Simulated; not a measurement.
# InGaN2: the cost of one run

Computed with an electronic-structure code (DFT PBEsol, scalar-relativistic, plane waves, PAW, unless a step's input says otherwise).

1 further run of the same task is left out (it didn't finish).

### 1 The structure to begin with

It takes space group P3m1 (No. 156, trigonal). Conventional cell: a = 3.354 Å, b = 3.354 Å, c = 5.500 Å, α = 90.00°, β = 90.00°, γ = 120.00°. Around In (site symmetry 3m) lie 4 N at 2.10 to 2.17 Å. Ga (site symmetry 3m) has 4 N at 1.92 to 2.02 Å as nearest neighbours. N (site symmetry 3m) has 1 Ga at 1.92 Å and 3 In at 2.10 Å as nearest neighbours. N (site symmetry 3m) has 3 Ga at 2.02 Å and 1 In at 2.17 Å as nearest neighbours.

Structure file:

```cif
data_structure
_symmetry_space_group_name_H-M 'P3m1'
_symmetry_Int_Tables_number 156
_cell_length_a 3.3536
_cell_length_b 3.3536
_cell_length_c 5.4997
_cell_angle_alpha 90.000
_cell_angle_beta 90.000
_cell_angle_gamma 120.000
_cell_volume 53.57
loop_
_atom_site_label
_atom_site_type_symbol
_atom_site_symmetry_multiplicity
_atom_site_Wyckoff_symbol
_atom_site_fract_x
_atom_site_fract_y
_atom_site_fract_z
_atom_site_occupancy
In1 In 1 a 0.00000 0.00000 0.99711 1
Ga1 Ga 1 c 0.66667 0.33333 0.49592 1
N1 N 1 c 0.66667 0.33333 0.14601 1
N2 N 1 a 0.00000 0.00000 0.60256 1
```

It goes back to an entry of the Materials Project, which need not be the stable form.

It is the result of an earlier relaxation at this level (volume 13.39 Å³/atom; gap on the mesh: 0.31 eV).

### 2 The reference cell

Reference values: F = -10026.4223 eV; pressure 0.00 GPa; largest force 0.001 eV/Å; gap on the mesh 0.31 eV. It was computed beforehand with the settings of the runs below.

### 3 Next: energy and stress against strain

The cell is strained by ε times the Voigt pattern (0, 0, 0, 0, 0, 1) (xx, yy, zz, yz, xz, xy; engineering shear), with fractional coordinates fixed (clamped ions). The stress on the pattern is the sum of the stress components weighted by it, tension positive.

### 4 At ε = -0.0200

File input.yaml:

```yaml
crystal:
  lattice:
    - [3.3535558111, -0.0335355581, 0.0]
    - [-1.7058205509, 2.9210323045, 0.0]
    - [0.0, 0.0, 5.4997131162]
  atoms:
    - { symbol: In, position: [0.0, 0.0, 0.9971100051] }
    - { symbol: Ga, position: [0.6666666667, 0.3333333333, 0.4959163618] }
    - { symbol: "N", position: [0.6666666667, 0.3333333333, 0.1460088809] }
    - { symbol: "N", position: [0.0, 0.0, 0.6025637522] }
basis:
  ecutwfc: 420
kpoints:
  mp_grid: { grid: [12, 12, 6] }
hamiltonian:
  xc: pbesol
scf:
  occupations: { method: gaussian, width: 0.03 }
output:
  forces: true
  stress: true
  eigenvalues: true
```

Launch:

```console
$ dft run input.yaml --threads 1 --pin off --max-ram 2560MiB --backend cpu --events-out ev --progress --plain --runs-dir out
```

Q: Estimate wall time and peak memory on 1 thread of Intel Xeon 6975P-C (Granite Rapids), shared host.

About 30 s, with a peak of 0.76 GiB.
